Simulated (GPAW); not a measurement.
# Sn (I4/mmm) in GPAW: equation of state with r2SCAN

Aim: the equation of state of Sn with r2SCAN.

Everything below comes from runs of GPAW 26.7.0. Logs are shortened: lines on timing, memory, paths and dates and some standing lists are left out, and cuts for length are marked. The log counts tension as positive stress, the text compression.

**1. Starting point**

It takes space group I4/mmm (No. 139, tetragonal). The conventional cell has a = 4.058 Å, b = 4.058 Å, c = 3.322 Å, α = 90.00°, β = 90.00°, γ = 90.00°. Sn (site symmetry 4/mmm) has 10 Sn at 3.32 Å as nearest neighbours.

This isn't the form of Sn at room conditions, which is tetragonal (white tin).

**2. Equation of state, r2SCAN**

Contents of run.py:

```python
from ase import Atoms
from ase.eos import EquationOfState
from ase.io import Trajectory
from ase.units import GPa
from ase.parallel import parprint
from gpaw import GPAW, PW

atoms = Atoms(['Sn'],
              cell=[[-2.029189411, 2.029189411, 1.6607599896],
                    [2.029189411, -2.029189411, 1.6607599896],
                    [2.029189411, 2.029189411, -1.6607599896]],
              scaled_positions=[[0.0, 0.0, 0.0]],
              pbc=True)

traj = Trajectory('eos.traj', 'w')
volumes, energies = [], []
for x in [0.94, 0.96, 0.98, 1.0, 1.02, 1.04, 1.06]:
    a = atoms.copy()
    a.set_cell(atoms.cell * x**(1 / 3), scale_atoms=True)
    calc = GPAW(mode=PW(600),
                xc='MGGA_X_R2SCAN+MGGA_C_R2SCAN',
                kpts={'size': (10, 10, 10), 'gamma': True},
                occupations={'name': 'fermi-dirac', 'width': 0.05},
                nbands=14,
                convergence={'density': 1e-05, 'energy': 1e-05},
                maxiter=150,
                txt=f'eos-{x:.2f}.txt')
    a.calc = calc
    energies.append(a.get_potential_energy(force_consistent=True))
    volumes.append(a.get_volume())
    p = -a.get_stress()[:3].mean() / GPa
    calc.write(f'eos-{x:.2f}.gpw')
    traj.write(a)
    parprint(f'{x:.2f} {volumes[-1]:10.4f} A^3 {energies[-1]:14.6f} eV {p:9.3f} GPa', flush=True)

v0, e0, B = EquationOfState(volumes, energies, eos='birchmurnaghan').fit()
parprint(f'V0 = {v0:.4f} A^3, E0 = {e0:.6f} eV, B0 = {B / GPa:.2f} GPa')
```

Potentials or basis: GPAW PAW data sets (gpaw-data 1.2.1), pw.

Run with:

```sh
$ OMP_NUM_THREADS=1 mpirun -n 4 gpaw python run.py
```

The program printed:

```text
__  _  _
 | _ |_)|_||  |
 |__||  | ||/\| - 26.7.0

Input parameters:
  mode=PW(ecut=600.0),
  convergence={'density': 1e-05, 'energy': 1e-05},
  kpts=MonkhorstPack(size=(10, 10, 10), gamma=True),
  maxiter=150,
  nbands=14,
  occupations=Occupations(name='fermi-dirac', width=0.05),
  xc=XC(name='MGGA_X_R2SCAN+MGGA_C_R2SCAN')

Diagonalizing LCAO Hamiltonian
Converting LCAO to pw mode

       Sn

Atoms  # Å, Bohr magnetons
|   | symbol |        x |        y |        z |    initial magnetic moments |
|---|--------|----------|----------|----------|-----------------------------|
| 0 |     Sn | 0.000000 | 0.000000 | 0.000000 | ( 0.0000,  0.0000,  0.0000) |

Unit cell  # Å
| periodic |         x |         y |         z |  lengths |     angles |
|----------|-----------|-----------|-----------|----------|------------|
|      yes | -2.001765 |  2.001765 |  1.638315 | 3.270810 | 104.530205 |
|      yes |  2.001765 | -2.001765 |  1.638315 | 3.270810 | 104.530205 |
|      yes |  2.001765 |  2.001765 | -1.638315 | 3.270810 | 119.882259 |

Number of symmetries: 16
Symmetry operations  # r_c * U_cc + t_c -> r_c
|    | kind |            matrix            |
|----|------|------------------------------|
|  0 |  σ   |  1, 1, 1,  0, 0,-1,  0,-1, 0 |
|  1 |  C4  |  1, 1, 1,  0, 0,-1, -1, 0, 0 |
|  2 |  E   |  1, 0, 0,  0, 1, 0,  0, 0, 1 |
|  3 |  σ   |  1, 0, 0,  0, 1, 0, -1,-1,-1 |
|  4 |  σ   |  0, 1, 0,  1, 0, 0,  0, 0, 1 |
|  5 |  C2  |  0, 1, 0,  1, 0, 0, -1,-1,-1 |
|  6 |  C2  |  0, 0, 1, -1,-1,-1,  1, 0, 0 |
|  7 |  S4  |  0, 0, 1, -1,-1,-1,  0, 1, 0 |
|  8 |  C4  |  0, 0,-1,  1, 1, 1,  0,-1, 0 |
|  9 |  σ   |  0, 0,-1,  1, 1, 1, -1, 0, 0 |
| 10 |  σ   |  0,-1, 0, -1, 0, 0,  1, 1, 1 |
| 11 |  C2  |  0,-1, 0, -1, 0, 0,  0, 0,-1 |
| 12 |  C2  | -1, 0, 0,  0,-1, 0,  1, 1, 1 |
| 13 |  i   | -1, 0, 0,  0,-1, 0,  0, 0,-1 |
| 14 |  S4  | -1,-1,-1,  0, 0, 1,  1, 0, 0 |
| 15 |  C2  | -1,-1,-1,  0, 0, 1,  0, 1, 0 |

BZ-sampling:
  Number of BZ points: 1000
  Number of IBZ points: 102

  Monkhorst-Pack size: [10, 10, 10]
  Monkhorst-Pack shift: [0.05, 0.05, 0.05]

K-points  # in reciprocal-cell coordinates
|     |                                coordinates |     weight |
|-----|--------------------------------------------|------------|
|   0 | (  0.00000000,   0.00000000,   0.00000000) | 0.00100000 |
|   1 | (  0.10000000,  -0.10000000,   0.00000000) | 0.00400000 |
|   2 | (  0.10000000,  -0.10000000,   0.10000000) | 0.00400000 |
|   3 | (  0.10000000,   0.00000000,   0.00000000) | 0.00800000 |
|   4 | (  0.10000000,   0.10000000,  -0.10000000) | 0.00200000 |
|   5 | (  0.20000000,  -0.20000000,   0.00000000) | 0.00400000 |
|   6 | (  0.20000000,  -0.20000000,   0.10000000) | 0.00800000 |
|   7 | (  0.20000000,  -0.20000000,   0.20000000) | 0.00400000 |
|   8 | (  0.20000000,  -0.10000000,   0.00000000) | 0.01600000 |
|   9 | (  0.20000000,  -0.10000000,   0.10000000) | 0.00800000 |
| ... |                                            |            |
| 101 | (  0.50000000,   0.50000000,   0.50000000) | 0.00100000 |

Plane wave coefficients: 895
Cutoff: 600.0 eV

Spin-components: 1 (collinear spins)
Bands:           14
Projectors:      6
Spin-degeneracy: 2
Datatype:        complex128

Parallelization:
  kpt:    4
  domain: 1
  band:   1

Density:
  Valence electrons: 14.0
  Components: 1
  Grid points: [20 20 20]
  Charge: 0.0  # |e|

Potential:
  Grid points: [20 20 20]

species:
  Sn:
    name:    Tin
    Z:       50.0
    valence: 14
    core:    36
    charge:  0.0  # [|e|]
    compensation charges:
      type: gauss
      rc: 0.38  # [Å]
      lmax: 2
    cutoffs:
      filter: 2.23  # [Å]
      core: 2.35  # [Å]
    projectors
    | kind |    occ | energy [eV] | rcut [Å] |
    |------|--------|-------------|----------|
    |   5s |  2.000 |     -10.538 |    1.201 |
    |   5p |  2.000 |      -3.696 |    1.270 |
    |   4d | 10.000 |     -25.845 |    1.185 |
    |    s |        |      16.674 |    1.201 |
    |    p |        |      23.515 |    1.270 |
    |    d |        |       1.367 |    1.185 |

    Using partial waves for Sn as LCAO basis

Reference energy: -168010.693307  # eV

eigensolver:
  PPCG
  Converge bands: occupied
  niter=2

density mixing:
  MSR1-Mixer
  Pratt-step length: 0.05
  Maximum mixing coefficient: 0.75
  Old densities: 10
  SVD Regularization: 0.005
  Good broyden scale: 1.0
  Trust region scale: 1.0
  Backstep threshold: 4.0
  History deletion threshold: 6.0
  Fourier metric: weight=20.0, sigma=0.015

occupation numbers:
  Fermi-Dirac:
    width: 0.0500  # eV

poisson solver:
  ecut: 4800.0  # eV

xc functional:
  name: MGGA_X_R2SCAN+MGGA_C_R2SCAN with 2 nearest neighbor stencil

convergence criteria:
[... 6 lines left out ...]
|iter     | |      energy | eigst |  dens |
|---------|-|-------------|-------|-------|
|iter:   1| |  -19.943335 | -0.06 |       |
|iter:   2| |  -18.487462 | -1.11 | -1.84 |
|iter:   3| |  -18.495767 | -2.69 | -1.77 |
|iter:   4| |  -18.504296 | -2.94 | -1.92 |
|iter:   5| |  -18.508698 | -3.20 | -2.17 |
|iter:   6| |  -18.509288 | -4.06 | -2.48 |
|iter:   7| |  -18.509420 | -5.07 | -3.04 |
|iter:   8| |  -18.509415c| -7.04 | -3.66 |
|iter:   9| |  -18.509412c| -7.03 | -3.76 |
|iter:  10| |  -18.509412c| -7.95c| -3.76 |
|iter:  11| |  -18.509413c| -6.98 | -3.87 |
|iter:  12| |  -18.509413c| -7.65c| -4.22 |
|iter:  13| |  -18.509413c| -7.90c| -5.16c|

Converged in 13 steps
Energy contributions relative to reference atoms: (reference = -168010.693307)

Energy contributions:
  Kinetic:           9.491197
  Coulomb:          -8.626013
  Zero:             -0.102730
  External:          0.000000
  Xc:              -19.270067
  Entropy:          -0.003599
  Spinorbit:         0.000000
  ----------------------------
  Free energy:     -18.511213
  Extrapolated:    -18.509413

dipole moment: (-6.737000, -6.737000, -5.513798)  # |e|*Ang

Fermi level: 7.533
Eigenvalues  # (at kpt = [0.000, 0.000, 0.000])
| band index |      eig [eV] | occ [0-2] |
|------------|---------------|-----------|
|          0 |       -14.784 |     2.000 |
|          1 |       -14.690 |     2.000 |
|          2 |       -14.690 |     2.000 |
|          3 |       -14.684 |     2.000 |
|          4 |       -14.544 |     2.000 |
|          5 |        -4.373 |     2.000 |
|          6 |        14.991 |     0.000 |
|          7 |        14.991 |     0.000 |
|          8 |        17.978 |     0.000 |
|          9 |        18.379 |     0.000 |
|         10 |        20.124 |     0.000 |
|         11 |        21.171 |     0.000 |
|         12 |        21.171 |     0.000 |
|         13 |        23.114 |     0.000 |

No gap
No difference between direct/indirect transitions

Stress tensor  # eV/Ang^3
|         x |         y |         z |
|-----------|-----------|-----------|
| -0.007685 |  0.000000 |  0.000000 |
|  0.000000 | -0.007685 |  0.000000 |
|  0.000000 |  0.000000 | -0.015756 |

# Writing to eos-0.96.gpw (mode='')
```

eos-0.94.txt:

```text
SCF iterations
|iter     | |      energy | eigst |  dens |
|---------|-|-------------|-------|-------|
|iter:   1| |  -19.925942 | -0.04 |       |
|iter:   2| |  -18.479360 | -1.11 | -1.83 |
|iter:   3| |  -18.488164 | -2.68 | -1.77 |
|iter:   4| |  -18.496565 | -2.93 | -1.93 |
|iter:   5| |  -18.500779 | -3.21 | -2.18 |
[... 40 lines left out ...]
|         10 |        20.519 |     0.000 |
|         11 |        21.501 |     0.000 |
|         12 |        21.501 |     0.000 |
|         13 |        23.557 |     0.000 |

No gap
No difference between direct/indirect transitions

Stress tensor  # eV/Ang^3
|         x |         y |         z |
|-----------|-----------|-----------|
| -0.015475 |  0.000000 |  0.000000 |
|  0.000000 | -0.015475 | -0.000000 |
|  0.000000 | -0.000000 | -0.025531 |

# Writing to eos-0.94.gpw (mode='')
```

Wall time 2 min (4 MPI ranks of Arm Neoverse V2, shared host); peak memory 0.76 GiB.

Results:

| Quantity | Value |
| --- | --- |
| Equilibrium volume | 27.06 Å³/atom (rough: see the caveat) |
| Bulk modulus at fixed shape and positions | 52 GPa (rough) |

Energy against volume, from the lowest point:
```
volume (Å³/atom)  energy (meV/atom)
          25.712              11.80
          26.259               3.72
          26.806               0.00
          27.353               0.08
          27.901               3.51
          28.448               9.87
          28.995              18.84
```

Caveat: the cell was scaled at fixed shape and fractional positions, which overstates the stiffness of a crystal with free parameters, most of all of layers and chains; the PAW data sets were made with another functional, which shifts forces and pressure a little.

**3. For comparison**

An earlier run on the cell as given: functional PBE; potentials or basis GPAW PAW data sets (gpaw-data 1.2.1); cutoff 600 eV; basis pw; k mesh 10 × 10 × 10; occupations fermi-dirac, width 0.05 eV; no spin polarisation.

- Pressure: 0.6 GPa
- Band gap on the k mesh: none (metal or under the smearing width)
